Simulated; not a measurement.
Input of a run:

File input.yaml:

```yaml
crystal:
  lattice:
    - [4.06, 0.0, 0.0]
    - [-2.03, 3.5160631394, 0.0]
    - [0.0, 0.0, 5.13]
  atoms:
    - { symbol: Sb, position: [0.6666666667, 0.3333333333, 0.75] }
    - { symbol: Sb, position: [0.3333333333, 0.6666666667, 0.25] }
    - { symbol: Fe, position: [0.0, 0.0, 0.5], spin: 3.0 }
    - { symbol: Fe, position: [0.0, 0.0, 0.0], spin: 3.0 }
hamiltonian:
  xc: pbesol
  pseudopotentials: { kind: paw }
magnetization:
  spin_polarized: true
kpoints:
  mp_grid: { grid: [8, 8, 5] }
scf:
  occupations: { method: fermi_dirac, width: 0.05 }
output:
  forces: true
  stress: true
  eigenvalues: true
  write_density: true
  write_potential: true
  elf: true
  volumetric_format: npy
relax:
  f_tol: 0.01
  max_steps: 40
  cell: { stress_tol: 0.05 }
```

Potentials or basis: built-in PAW.

Launch:

```bash
$ dft run input.yaml --threads 2 --pin off --max-ram 5632MiB --backend cpu --events-out ev --progress --plain --runs-dir out
```

(1) Estimate the net moment.

(2) Estimate the site moments.

Answers

(1) 2.24 μB per cell.

(2) Sb -0.05; Fe +1.20 μB.

The PBEsol cell relaxation behind this (4 atoms in its input) took 40 s (wall time) on 2 threads of Intel Xeon Platinum 8259CL (Skylake/Cascade Lake), with a peak memory of 0.54 GiB. The host was shared, so the time is rough. The program was a development build.
